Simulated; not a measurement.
**YTe: zone-centre modes at 10 GPa**

Level of theory: DFT PBEsol, scalar-relativistic, plane waves, PAW. Cutoff 420 eV, 12×12×12 k-points (Γ-centred), Fermi-Dirac smearing of 0.15 eV. No spin polarisation. Phonons by linear response, acoustic sum rule imposed.

The cell, relaxed at 10 GPa:
```
CELL_PARAMETERS angstrom
0.00000 2.92800 2.92800
2.92800 0.00000 2.92800
2.92800 2.92800 0.00000
ATOMIC_POSITIONS crystal
Y 0.00000 0.00000 0.00000
Te 0.50000 0.50000 0.50000
```

In a metal, frequencies and elastic constants depend on the k mesh and the smearing, soft modes and shear constants most. Other phases may be more stable at this pressure.

Optical modes at Γ; i marks an imaginary frequency:
```json
{"frequency (THz)": "6.49", "degeneracy": "3"}
```

All 3 optical modes at Γ are real: no displacement of atoms at fixed cell lowers the energy to second order. Strains and modes at other wave vectors aren't tested by this run.

Cost: 1 run of about 0.72 core-minutes, on Arm Neoverse V1 (shared hosts).